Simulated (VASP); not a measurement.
A run of VASP 6.6.1:

Contents of run.py:

```python
from ase.calculators.vasp import Vasp
from ase.dft.bandgap import bandgap
from ase.io import read

atoms = read('SnTe3.xyz')
calc = Vasp(
    directory='calc',
    xc='pbesol',
    pp='PBE',
    setups='recommended',
    prec='Accurate',
    encut=520,
    ediff=1e-06,
    ismear=0,
    sigma=0.1,
    lreal=False,
    lasph=True,
    nelm=80,
    algo='Fast',
    isif=2,
    lwave=False,
    lcharg=True,
    lnoncollinear=True,
    lorbit=11,
    lsorbit=True,
    gga_compat=False,
    lvhar=True,
    kpts=[5, 5, 5],
    gamma=True,
)
atoms.calc = calc

print('energy (eV):', atoms.get_potential_energy())
print('free energy (eV):', atoms.get_potential_energy(force_consistent=True))
print('forces (eV/A):')
print(atoms.get_forces())
print('stress (eV/A^3, Voigt):', atoms.get_stress())
print('Fermi level (eV):', calc.get_fermi_level())
gap, top, bottom = bandgap(calc)
print('band gap (eV):', gap, 'from (spin, k, band)', top, 'to', bottom)
```

Contents of SnTe3.xyz:

```xyz
4
Lattice="0.1219120000 3.9010800000 3.8235910000 3.9466200000 0.0984390000 3.8470640000 3.9807220000 3.9586550000 0.0643370000" Properties=species:S:1:pos:R:3 pbc="T T T"
Te     4.0246270000      3.9790870000      3.8674960000
Te     6.0369405000      5.9686305000      5.8012440000
Te     2.0123135000      1.9895435000      1.9337480000
Sn     0.0000000000      0.0000000000      0.0000000000
```

Potentials or basis: VASP PAW PBE potentials, release 64 (Te, Sn_d).

Launch:

```sh
$ python run.py
```

Hardware: 1 thread of Intel(R) Xeon(R) Platinum 8488C (Sapphire Rapids), with other jobs on the host.

Question: How long does it take, and how much memory?

Answer: Wall time 13 min on 1 thread of Intel(R) Xeon(R) Platinum 8488C (Sapphire Rapids), on a shared host, peak memory 0.82 GiB. Counts: scf iterations 15, k points 63.
